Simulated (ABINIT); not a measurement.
Crystal: LiO.

```xyz
2
Lattice="2.6716 0.0000 0.0000 0.0000 2.6716 0.0000 0.0000 0.0000 2.1319" Properties=species:S:1:pos:R:3 pbc="T T T"
O     1.3358    1.3358    1.0659
Li    0.0000    0.0000    0.0000
```

The cell comes from a database or a generator and needn't be the stable form of this composition.

```yaml
Program: ABINIT 10.8.3 (patched build)
Task: relaxation of cell and atoms
Functional: PBE
Potentials_or_basis: JTH PAW PBE v2.0
Cutoff: 626 eV
k_mesh: 10 × 10 × 12
Occupations: fermi-dirac, width 0.05 eV
Spin: no spin polarisation
```

At the start: pressure -1.1 GPa; volume 7.61 Å³/atom.

Question: Where does the relaxation end?

Answer: Over 12 steps the energy falls by 6.5 meV/atom and the volume is 7.45 Å³/atom (-2.0 %); space group P4/mmm (No. 123, to 0.05 Å).

Step by step:
```tsv
step	energy change (eV)	largest force (eV/Å)	pressure (GPa)	volume (Å³)
1	0.0000	0.0000	-1.11	15.22
2	-0.0023	0.0000	-0.91	15.16
3	18.3760	0.0000	364.86	11.18
4	-0.0075	0.0000	-3.19	15.44
5	0.0082	0.0000	4.87	14.34
6	-0.0090	0.0000	-2.63	15.35
7	-0.0096	0.0000	-2.32	15.30
8	-0.0105	0.0000	-1.23	15.13
9	-0.0105	0.0000	-1.19	15.12
10	-0.0128	0.0000	-0.41	14.97
11	-0.0129	0.0000	0.03	14.91
12	-0.0129	0.0000	0.01	14.91
```

Final structure:
```cif
data_structure
_symmetry_space_group_name_H-M 'P 1'
_symmetry_Int_Tables_number 1
_cell_length_a 2.6979
_cell_length_b 2.6979
_cell_length_c 2.0482
_cell_angle_alpha 90.000
_cell_angle_beta 90.000
_cell_angle_gamma 90.000
_cell_volume 14.91
loop_
_atom_site_label
_atom_site_type_symbol
_atom_site_fract_x
_atom_site_fract_y
_atom_site_fract_z
_atom_site_occupancy
O1 O 0.50000 0.50000 0.50000 1
Li1 Li 0.00000 0.00000 0.00000 1
```

Caveat: an odd number of electrons without spin polarisation forces a metal; a magnetic or distorted state may lie lower; the atomic spheres overlap.

Cost: a run of the PBE cell relaxation behind this (2 atoms in its input) needed 3.2 min of wall time on one thread of Arm Neoverse V1. Command: `abinit run.abi > log 2>&1`. The host was shared, so the time is rough.
